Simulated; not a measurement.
**Ti6O: Electric field gradients**

The cell is a Materials Project structure (computed, not necessarily an observed phase).

Space group P-31c (No. 163); a = 5.1053, c = 9.4549 Å, γ = 120.00°.

| site | Wyckoff | site symmetry | x | y | z |
| --- | --- | --- | --- | --- | --- |
| Ti | 12i | 1 | 0.6682 | 0.6638 | 0.3812 |
| O | 2d | 3.2 | 0.6667 | 0.3333 | 0.2500 |

One atom of each set is listed.

The numbers come from a DFT calculation (PBE, plane waves and PAW, scalar-relativistic, 420 eV cutoff, Γ-centred 8×8×4 k-points, Fermi–Dirac smearing 0.05 eV).

Conventions: |V_zz| ≥ |V_yy| ≥ |V_xx|, η = (V_xx − V_yy)/V_zz, C_Q = eQV_zz/h.

⁴⁷Ti: I = 5/2, Q = 302.0 mb; 17O: I = 5/2, Q = -25.58 mb. Quadrupole moments are those of Pyykkö's year-2017 table.

Task: Give the quadrupolar parameters of the distinct sites.

Result: 

| site | atoms | first shell | V_zz (10²¹ V/m²) | η | C_Q (MHz) |
| --- | --- | --- | --- | --- | --- |
| Ti | 12 | 1 O at 2.09 Å | -2.52 | 0.44 | -18.4 |
| O | 2 | 6 Ti at 2.09 Å | -0.11 | 0.00 | 0.068 |

An axis of threefold or higher order runs through O, so V_zz lies along it and η is zero.

The run finds no gap above 0.1 eV (a metal, or nearly one), so the gradients can move by 10 % or more with the k-mesh. Semilocal functionals can leave a metal where correlation in the d or f shell opens a gap in the real compound, and that would change the values at and beside Ti.

The run behind this (14 atoms in its input) took 29 s on one thread of Intel Xeon 6975P-C (Granite Rapids). The command was `dft run input.yaml --threads 1 --pin off --max-ram 2560MiB --backend cpu --events-out ev --progress --plain --runs-dir out`. The host was shared, and the program was a development build.
